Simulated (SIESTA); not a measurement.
B2Ru:

```
Ru B
1.0
     2.86500    0.00000    0.00000
     0.00000    4.64500    0.00000
     0.00000    0.00000    4.04500
Ru B
2 4
Direct
  0.50000 0.50000 0.15080
  0.00000 0.00000 0.84920
  0.50000 0.69100 0.63900
  0.50000 0.30900 0.63900
  0.00000 0.19100 0.36100
  0.00000 0.80900 0.36100
```

```yaml
Program: SIESTA 5.4.2
Task: single point
Functional: PBEsol
Potentials_or_basis: PseudoDojo 0.4 standard (PBEsol files)
Basis: DZP (energy shift 0.003 Ry; two zetas on semicore shells)
Grid_cutoff: 800 Ry
Energy_shift: 0.003 Ry
k_mesh: 9 × 6 × 7
Occupations: fermi-dirac, width 0.05 eV
Spin: no spin polarisation
```

On this cell: pressure -0.9 GPa; largest force 0.620 eV/Å; band gap on the k mesh none (metal or under the smearing width).

The same run follows on a disturbed copy (atoms moved at random, drawn with an rms of 0.05 Å):

```
Ru B
1.0
     2.86500    0.00000    0.00000
     0.00000    4.64500    0.00000
     0.00000    0.00000    4.04500
Ru B
2 4
Direct
  0.49275 0.49134 0.15072
  0.01566 0.99017 0.84963
  0.49029 0.69199 0.64180
  0.49556 0.31284 0.64026
  0.00608 0.19317 0.35059
  0.99526 0.81871 0.37112
```

What does the disturbed cell give?

The energy (extrapolated to zero smearing) moves by +28.5 meV/atom; pressure 0.5 GPa; largest force 1.990 eV/Å; band gap on the k mesh none (metal or under the smearing width).

Forces in eV/Å, atoms in the order of the input:
```
Ru   0.099  0.981  0.400
Ru  -0.564  1.225 -0.031
B    0.486  0.242 -0.261
B    0.279 -1.132  0.089
B   -0.284  0.411  0.789
B   -0.011 -1.729 -0.986
```

Stress tensor (GPa, compression positive):
```
-2.76  0.00 -1.36
 0.00  4.13  1.37
-1.36  1.37  0.00
```

Caveats: the basis of atomic orbitals isn't converged, which shifts pressures, moduli and gaps.

Time and hardware: of two timed runs behind this (PBEsol single point; inputs of 6 atoms), the shorter needed 5.4 min of wall time and the longer 5.6 min, on one thread of Arm Neoverse V1. Launch command: `siesta B2Ru.fdf > B2Ru.out 2>&1`. The hosts were shared with other jobs.
